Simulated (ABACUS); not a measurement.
# ZnSe (Stilleite) (F-43m) in ABACUS: a series of runs

One crystal, ZnSe (Stilleite), is run at these levels: HLE16, rSCAN, PBE; tasks: relaxation of cell and atoms, single point.

Everything below comes from runs of ABACUS 3.10.1. Logs are shortened: lines on timing, memory, paths and dates and some standing lists are left out, and cuts for length are marked.

**Experimental background.**

From “Alloy Disordering Effects on the Thermal Conductivity and Energy Gap Temperature Dependence of Cd1−xZnxSe Ternary Crystals Grown by the Bridgman Method”, 2023, pmc:10253836, for a bulk crystal of ZnSe at 300 K: band gap 2.695 ± 0.003 eV (an exciton energy, a little under the gap).

The runs below are set against these values where they give the same quantity.

### Step 1. Starting point

The structure is cubic, space group F-43m (No. 216). Conventional cell: a = 5.668 Å, b = 5.668 Å, c = 5.668 Å, α = 90.00°, β = 90.00°, γ = 90.00°. Around Se (site symmetry -43m) lie 4 Zn at 2.45 Å. Zn (site symmetry -43m) has 4 Se at 2.45 Å as nearest neighbours.

### Step 2. Relaxation of cell and atoms, HLE16

INPUT

```
INPUT_PARAMETERS
suffix              ZnSe
calculation         cell-relax
basis_type          pw
pseudo_dir          ./
symmetry            1
dft_functional      GGA_XC_HLE16
ecutwfc             87
pseudo_rcut         10
nspin               1
nbands              17
ks_solver           dav
smearing_method     fd
smearing_sigma      0.00367493
scf_thr             1e-08
scf_nmax            100
mixing_type         broyden
mixing_beta         0.7
cal_force           1
cal_stress          1
relax_nmax          60
force_thr_ev        0.01
relax_method        cg
out_stru            1
stress_thr          1
kpar                4
```

STRU

```
ATOMIC_SPECIES
Se 78.9710 Se_ONCV_PBE-1.2.upf
Zn 65.3800 Zn_ONCV_PBE-1.2.upf

LATTICE_CONSTANT
1.8897261246

LATTICE_VECTORS
0.0000000000 2.8338000000 2.8338000000
2.8338000000 0.0000000000 2.8338000000
2.8338000000 2.8338000000 0.0000000000

ATOMIC_POSITIONS
Direct

Se
0.0
1
0.7500000000 0.7500000000 0.7500000000 1 1 1

Zn
0.0
1
0.0000000000 0.0000000000 0.0000000000 1 1 1
```

KPT

```
K_POINTS
0
Gamma
6 6 6 0 0 0
```

Potentials or basis: SG15 ONCV 1.2 PBE, plane waves.

Launch:

```bash
> OMP_NUM_THREADS=1 mpirun -np 4 abacus > log
```

running log:

```text
ABACUS v3.10.1

               Atomic-orbital Based Ab-initio Computation at UStc

 ------------------------------------------------------------------------------------

 READING GENERAL INFORMATION
                           global_out_dir = OUT.ZnSe/
                           global_in_card = INPUT
                               pseudo_dir = ./
                              orbital_dir =
                                    DSIZE = 4
                                    GSIZE = 1

 READING UNITCELL INFORMATION
                                    ntype = 2
                  lattice constant (Bohr) = 1.88973
              lattice constant (Angstrom) = 1

 READING ATOM TYPE 1
                               atom label = Se
                      L=0, number of zeta = 1
                      L=1, number of zeta = 1
                      L=2, number of zeta = 1
             number of atom for this type = 1

 READING ATOM TYPE 2
                               atom label = Zn
                      L=0, number of zeta = 1
                      L=1, number of zeta = 1
                      L=2, number of zeta = 1
             number of atom for this type = 1

                        TOTAL ATOM NUMBER = 2
DIRECT COORDINATES
    atom                   x                   y                   z     mag                  vx                  vy                  vz
taud_Se1            0.7500000000        0.7500000000        0.7500000000  0.0000        0.0000000000        0.0000000000        0.0000000000
taud_Zn1            0.0000000000        0.0000000000        0.0000000000  0.0000        0.0000000000        0.0000000000        0.0000000000

                          Volume (Bohr^3) = 307.138
                             Volume (A^3) = 45.5132

 Lattice vectors: (Cartesian coordinate: in unit of a_0)
                   +0             +2.8338             +2.8338
              +2.8338                  +0             +2.8338
              +2.8338             +2.8338                  +0
 Reciprocal vectors: (Cartesian coordinate: in unit of 2 pi/a_0)
            -0.176442           +0.176442           +0.176442
            +0.176442           -0.176442           +0.176442
            +0.176442           +0.176442           -0.176442
 The esolver type has been set to : ksdft_pw

                PAO radial cut off (Bohr) = 10

 Read in pseudopotential file is Se_ONCV_PBE-1.2.upf
                     pseudopotential type = NC
          exchange-correlation functional = PBE
                 nonlocal core correction = 0
                        valence electrons = 6
                                     lmax = 2
                           number of zeta = 0
[... 377 lines left out ...]
 E_KohnSham     -429.4589154575      -5843.0883071221
 E_Harris       -429.3763774433      -5841.9653198272
 E_Fermi        0.5114202437         6.9582293864
----------------------------------------------------------

[... 4 further cycles ...]
 PW ALGORITHM --------------- ION=   2  ELEC=   6--------------------------------

 Density error is 0.000000006872
                          Error Threshold = 0.000000000212
----------------------------------------------------------
     Energy           Rydberg                 eV
----------------------------------------------------------
 E_KohnSham     -429.4589776305      -5843.0891530295
 E_KS(sigma->0) -429.4589776305      -5843.0891530295
 E_Harris       -429.4576735457      -5843.0714100453
 E_band         -54.2696438652       -738.3763849973
 E_one_elec     -354.0888532354      -4817.6260022874
 E_Hartree      184.0556839456       2504.2060509469
 E_xc           -51.8413795708       -705.3381543443
 E_Ewald        -207.5844287698      -2824.3310473448
 E_entropy(-TS) -0.0000000000        -0.0000000000
 E_descf        0.0000000000         0.0000000000
[... 4 lines left out ...]
 charge density convergence is achieved
 final etot is -5843.08915302951 eV
 EFERMI = 6.96668054012 eV

 STATE ENERGY(eV) AND OCCUPATIONS    NSPIN == 1
[... levels at 4 further k points ...]

------------------------------------------------------------------------------------------
 TOTAL-FORCE (eV/Angstrom)
------------------------------------------------------------------------------------------
                       Se1         0.0000000000         0.0000000000         0.0000000000
                       Zn1         0.0000000000         0.0000000000         0.0000000000
------------------------------------------------------------------------------------------
[... 13 lines left out ...]
 Largest gradient in stress is 4.752042 kbar.
 Threshold is 1.000000 kbar.

 Relaxation is not converged yet!
DIRECT COORDINATES
    atom                   x                   y                   z     mag                  vx                  vy                  vz
taud_Se1            0.7500000000        0.7500000000        0.7500000000  0.0000        0.0000000000        0.0000000000        0.0000000000
taud_Zn1            0.0000000000        0.0000000000        0.0000000000  0.0000        0.0000000000        0.0000000000        0.0000000000

                          Volume (Bohr^3) = 296.336599
                             Volume (A^3) = 43.912501
[... 10 lines left out ...]
 -------------------------------------------
 STEP OF RELAXATION : 3
 -------------------------------------------

[... set-up of the moved cell ...]

 PW ALGORITHM --------------- ION=   3  ELEC=   1--------------------------------
 Notice: Threshold on eigenvalues was too large.
 hsover_error=0.260000 > DRHO=0.000343
 Origin diag ethr = 0.010000
 New diag ethr = 0.000001

 Density error is 0.000416505795
                          Error Threshold = 0.000001320106
----------------------------------------------------------
     Energy           Rydberg                 eV
----------------------------------------------------------
 E_KohnSham     -429.4589296036      -5843.0884995892
 E_Harris       -429.5542081865      -5844.3848312152
 E_Fermi        0.5023713469         6.8351128300
----------------------------------------------------------

[... 4 further cycles ...]
 PW ALGORITHM --------------- ION=   3  ELEC=   6--------------------------------

 Density error is 0.000000009343
                          Error Threshold = 0.000000000245
----------------------------------------------------------
     Energy           Rydberg                 eV
----------------------------------------------------------
 E_KohnSham     -429.4590106586      -5843.0896023995
 E_KS(sigma->0) -429.4590106586      -5843.0896023995
 E_Harris       -429.4605509977      -5843.1105597888
 E_band         -54.4235607251       -740.4705313108
 E_one_elec     -354.9601989194      -4829.4812685167
 E_Hartree      184.4084681077       2509.0059257159
 E_xc           -51.8362493057       -705.2683535066
 E_Ewald        -207.0710305412      -2817.3459060922
 E_entropy(-TS) -0.0000000000        -0.0000000000
 E_descf        0.0000000000         0.0000000000
[... 104 lines left out ...]
 Largest gradient in stress is 0.351782 kbar.
 Threshold is 1.000000 kbar.

 Relaxation is converged!

 --------------------------------------------
 !FINAL_ETOT_IS -5843.0896023995137512 eV
 --------------------------------------------
```

It took 26 s on 4 MPI ranks of Intel Xeon Platinum 8375C at 2.90GHz (Ice Lake), shared host; peak memory 0.4 GiB.

What came out:

- Free energy: -5843.0896 eV
- Relaxed volume: 21.96 Å³/atom
- Relaxed cell: a = 3.960 Å, b = 3.960 Å, c = 3.960 Å, α = 60.00°, β = 60.00°, γ = 60.00°
- Space group after relaxing (to 0.05 Å): F-43m (No. 216)
- Energy gained by relaxing: 5.2 meV/atom
- Ionic steps: 3
- Pressure after relaxing: 0.0 GPa
- Band gap on the k mesh: 2.91 eV, direct

The path:
```csv
step,energy change (eV),largest force (eV/Å),pressure (GPa),volume (Å³)
1,0.0000,0.0000,-2.01,45.51
2,-0.0100,0.0000,0.48,43.59
3,-0.0104,0.0000,-0.04,43.91
```

Final structure:
```cif
data_structure
_symmetry_space_group_name_H-M 'P 1'
_symmetry_Int_Tables_number 1
_cell_length_a 3.9601
_cell_length_b 3.9601
_cell_length_c 3.9601
_cell_angle_alpha 60.000
_cell_angle_beta 60.000
_cell_angle_gamma 60.000
_cell_volume 43.91
loop_
_atom_site_label
_atom_site_type_symbol
_atom_site_fract_x
_atom_site_fract_y
_atom_site_fract_z
_atom_site_occupancy
Se1 Se 0.75000 0.75000 0.75000 1
Zn1 Zn 0.00000 0.00000 0.00000 1
```

Caveat: the potentials were made for a functional far from this one; the potentials were made for another functional, which shifts forces and pressure.

### Step 3. Single point, rSCAN

INPUT

```
INPUT_PARAMETERS
suffix              ZnSe
calculation         scf
basis_type          pw
pseudo_dir          ./
latname             fcc
symmetry            1
dft_functional      MGGA_X_RSCAN+MGGA_C_RSCAN
ecutwfc             101
pseudo_rcut         10
nspin               1
nbands              23
ks_solver           dav
smearing_method     fd
smearing_sigma      0.00367493
scf_thr             1e-08
scf_nmax            100
mixing_type         broyden
mixing_beta         0.7
cal_force           1
cal_stress          1
mixing_tau          1
out_chg             1
kpar                4
```

STRU

```
ATOMIC_SPECIES
Se 78.9710 Se_ONCV_PBE-1.2.upf
Zn 65.3800 Zn_ONCV_PBE-1.2.upf

LATTICE_CONSTANT
10.7102117839

ATOMIC_POSITIONS
Direct

Se
0.0
1
0.2500000000 0.2500000000 0.2500000000 1 1 1

Zn
0.0
1
0.0000000000 0.0000000000 0.0000000000 1 1 1
```

KPT

```
K_POINTS
0
Gamma
5 5 5 0 0 0
```

Potentials or basis: SG15 ONCV 1.2 PBE, plane waves.

Launch:

```bash
> OMP_NUM_THREADS=1 mpirun -np 4 abacus > log
```

running log:

```text
ABACUS v3.10.1

               Atomic-orbital Based Ab-initio Computation at UStc

 ------------------------------------------------------------------------------------

 READING GENERAL INFORMATION
                           global_out_dir = OUT.ZnSe/
                           global_in_card = INPUT
                               pseudo_dir = ./
                              orbital_dir =
                                    DSIZE = 4
                                    GSIZE = 1

 READING UNITCELL INFORMATION
                                    ntype = 2
                  lattice constant (Bohr) = 10.7102
              lattice constant (Angstrom) = 5.6676

 READING ATOM TYPE 1
                               atom label = Se
                      L=0, number of zeta = 1
                      L=1, number of zeta = 1
                      L=2, number of zeta = 1
             number of atom for this type = 1

 READING ATOM TYPE 2
                               atom label = Zn
                      L=0, number of zeta = 1
                      L=1, number of zeta = 1
                      L=2, number of zeta = 1
             number of atom for this type = 1

                        TOTAL ATOM NUMBER = 2
DIRECT COORDINATES
    atom                   x                   y                   z     mag                  vx                  vy                  vz
taud_Se1            0.2500000000        0.2500000000        0.2500000000  0.0000        0.0000000000        0.0000000000        0.0000000000
taud_Zn1            0.0000000000        0.0000000000        0.0000000000  0.0000        0.0000000000        0.0000000000        0.0000000000

                          Volume (Bohr^3) = 307.138
                             Volume (A^3) = 45.5132

 Lattice vectors: (Cartesian coordinate: in unit of a_0)
                 -0.5                  +0                +0.5
                   +0                +0.5                +0.5
                 -0.5                +0.5                  +0
 Reciprocal vectors: (Cartesian coordinate: in unit of 2 pi/a_0)
                   -1                  -1                  +1
                   +1                  +1                  +1
                   -1                  +1                  -1
[... 205 lines left out ...]
 SELF-CONSISTENT
 -------------------------------------------
                                 init_chg = atomic

 PW ALGORITHM --------------- ION=   1  ELEC=   1--------------------------------

 Notice: Threshold on eigenvalues was too large.
 hsover_error=0.26 > DRHO=0.0523171
 Origin diag ethr = 0.01
 New diag ethr = 0.000201219

 Density error is 0.0512891259478
                          Error Threshold = 0.000201219470684
----------------------------------------------------------
     Energy           Rydberg                 eV
----------------------------------------------------------
 E_KohnSham     -419.5027104089      -5707.6271880052
 E_Harris       -423.5250961637      -5762.3545538238
 E_Fermi        0.5014979212         6.8232292639
----------------------------------------------------------
[... 75 lines left out ...]
 Density error is 3.45145297346e-09
                          Error Threshold = 1.94455155421e-10
----------------------------------------------------------
     Energy           Rydberg                 eV
----------------------------------------------------------
 E_KohnSham     -419.5743979740      -5708.6025473656
 E_KS(sigma->0) -419.5743979739      -5708.6025473650
 E_Harris       -419.5731029961      -5708.5849282872
 E_band         -50.2580191117       -683.7954301121
 E_one_elec     -353.9946732079      -4816.3446172747
 E_Hartree      179.9838917402       2448.8064758817
 E_xc           -40.9491288249       -557.1414801551
 E_Ewald        -204.6144876813      -2783.9229258163
 E_entropy(-TS) -0.0000000001        -0.0000000012
 E_descf        0.0000000000         0.0000000000
 E_exx          0.0000000000         0.0000000000
 E_Fermi        0.5603107493         7.6234188414
----------------------------------------------------------

 charge density convergence is achieved
 final etot is -5708.6025474 eV
 EFERMI = 7.6234188414 eV

 STATE ENERGY(eV) AND OCCUPATIONS    NSPIN == 1
 1/3 kpoint (Cartesian) = 0.0000 0.0000 0.0000 (5209 pws)
       1       -122.175      0.0160000
       2       -75.3921      0.0160000
       3       -75.3921      0.0160000
       4       -75.3921      0.0160000
       5       -7.04287      0.0160000
       6      -0.237044      0.0160000
[... 65 lines left out ...]
      22        23.7167        0.00000
      23        23.7167        0.00000

------------------------------------------------------------------------------------------
 TOTAL-FORCE (eV/Angstrom)
------------------------------------------------------------------------------------------
                       Se1         0.0000000000         0.0000000000         0.0000000000
                       Zn1         0.0000000000         0.0000000000         0.0000000000
------------------------------------------------------------------------------------------

----------------------------------------------------------------
 TOTAL-STRESS (KBAR)
----------------------------------------------------------------
         1.7668123221         0.0000000000         0.0000000000
         0.0000000000         1.7668123221         0.0000000000
         0.0000000000        -0.0000000000         1.7668123221
----------------------------------------------------------------
 TOTAL-PRESSURE: 1.766812 KBAR

 --------------------------------------------
 !FINAL_ETOT_IS -5708.6025473656318354 eV
 --------------------------------------------
```

stdout:

```text
ABACUS v3.10.1

               Atomic-orbital Based Ab-initio Computation at UStc

 dft_functional readin is: MGGA_X_RSCAN+MGGA_C_RSCAN
 dft_functional in pseudopot file is: PBE
[... 41 lines left out ...]
 DA8     -5.70860255e+03  -4.07578070e-07   3.4515e-09   4.0823e-04   2.66
----------------------------------------------------------------
 TOTAL-STRESS (KBAR)
----------------------------------------------------------------
         1.7668123221         0.0000000000         0.0000000000
         0.0000000000         1.7668123221         0.0000000000
         0.0000000000        -0.0000000000         1.7668123221
----------------------------------------------------------------
 TOTAL-PRESSURE: 1.766812 KBAR
```

Wall time 34 s (4 MPI ranks of Intel Xeon Platinum 8488C (Sapphire Rapids), shared host); peak memory 0.52 GiB.

What came out:

```yaml
Free_energy: -5708.6025 eV
Pressure: 0.2 GPa
Band_gap_on_the_k_mesh: 1.76 eV, direct
```

Levels at points of the mesh, in eV from the valence-band top:
```tsv
k point	band 11	band 12	band 13	band 14	band 15	band 16
(0.00, 0.00, 0.00)	0.00	0.00	0.00	1.76	6.30	6.30
```

Caveat: the potentials were made for another functional, which shifts forces and pressure.

(Continued in part 2 of 2.)
